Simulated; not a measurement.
## Ni: the effect of functional

Crystal: Ni.

```
Ni
1.0
     2.43159    0.00000    0.00000
    -1.21580    2.10582    0.00000
     0.00000    0.00000    4.04547
Ni
2
Direct
  0.66667 0.33333 0.75000
  0.33333 0.66667 0.25000
```

This isn't the form of Ni at room conditions, which is fcc.

The cell isn't the ideal one: volume scaled by 0.98.

Alike in all runs:

```yaml
Program: an electronic-structure code
Task: single point
Potentials_or_basis: all-electron LAPW, scalar-relativistic
Cutoff: 328 eV (chosen from the basis error)
Basis_error_allowed: 0.001 eV/atom
k_mesh: 12 × 12 × 7
Occupations: fermi-dirac, width 0.05 eV
Spin: collinear spin, ferromagnetic start
Starting_moments: "[1.0, 1.0] μB"
```

Question: One run gave: pressure -6.8 GPa; moment 1.22 μB. Which functional did it use?
A. PBEsol
B. LDA
C. r2SCAN

Answer: B.

```tsv
functional	pressure (GPa)	moment (μB)
LDA	-6.8	1.22
PBEsol	1.5	1.28
r2SCAN	4.0	1.46
```

Timing: 3 timed runs behind this (inputs of 2 atoms) needed 26 to 92 s of wall time each, on 2 threads of AMD EPYC 7R43 (Zen 3). The hosts were shared, so the times are rough. The program was a development build.
